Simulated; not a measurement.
Crystal: Te3As2 (Kalgoorlieite).

```
CELL_PARAMETERS angstrom
7.17865 -2.00995 0.00000
7.17865 2.00995 0.00000
-0.88117 0.00000 9.85970
ATOMIC_POSITIONS crystal
Te 0.62560 0.62560 0.96450
Te 0.37440 0.37440 0.03550
Te 0.22230 0.22230 0.66100
Te 0.77770 0.77770 0.33900
Te 0.97110 0.97110 0.71320
Te 0.02890 0.02890 0.28680
As 0.38670 0.38670 0.55940
As 0.61330 0.61330 0.44060
As 0.79740 0.79740 0.85920
As 0.20260 0.20260 0.14080
```

Base run:

* Program: an electronic-structure code
* Functional: LDA
* Potentials or basis: built-in PAW
* Cutoff: 420 eV
* Density cutoff: 1680 eV
* k mesh: 7 × 7 × 3
* Occupations: fermi-dirac, width 0.05 eV
* Spin: no spin polarisation

Its results: band gap on the k mesh 0.43 eV, indirect (least direct gap 0.44 eV); pressure -1.9 GPa; largest force 0.150 eV/Å.

Question: The run is repeated on the same cell with these changes: functional from LDA to r2SCAN; cutoff from 420 eV to 500 eV; density cutoff from 1680 eV to 2000 eV. What comes out?

Answer: Band gap on the k mesh 0.55 eV, indirect (least direct gap 0.61 eV); pressure 1.3 GPa; largest force 0.135 eV/Å.

r2SCAN gives the wider gap, since meta-GGAs in the generalised Kohn-Sham scheme recover part of the derivative discontinuity.

Caveats: spin-orbit coupling is left out, which moves the levels of the heavy elements; the PAW data sets come from PBE, with cores solved anew for the run's functional, which leaves a small shift of forces and pressure.

A k mesh can miss the band edges.

Not every run made on this cell is shown here.

Wall time of the runs with 10 atoms in the input: LDA band structure, 59 s on 4 threads of Intel Xeon Platinum 8259CL (Skylake/Cascade Lake); r2SCAN band structure, 74 s on 4 threads of Arm Neoverse V2. Launch command: `dft run input.yaml --threads 4 --pin off --max-ram 11264MiB --backend cpu --events-out ev --progress --plain --runs-dir out`. Each time covers all that its run computed. The hosts were shared, so the times are rough. The program was a development build.
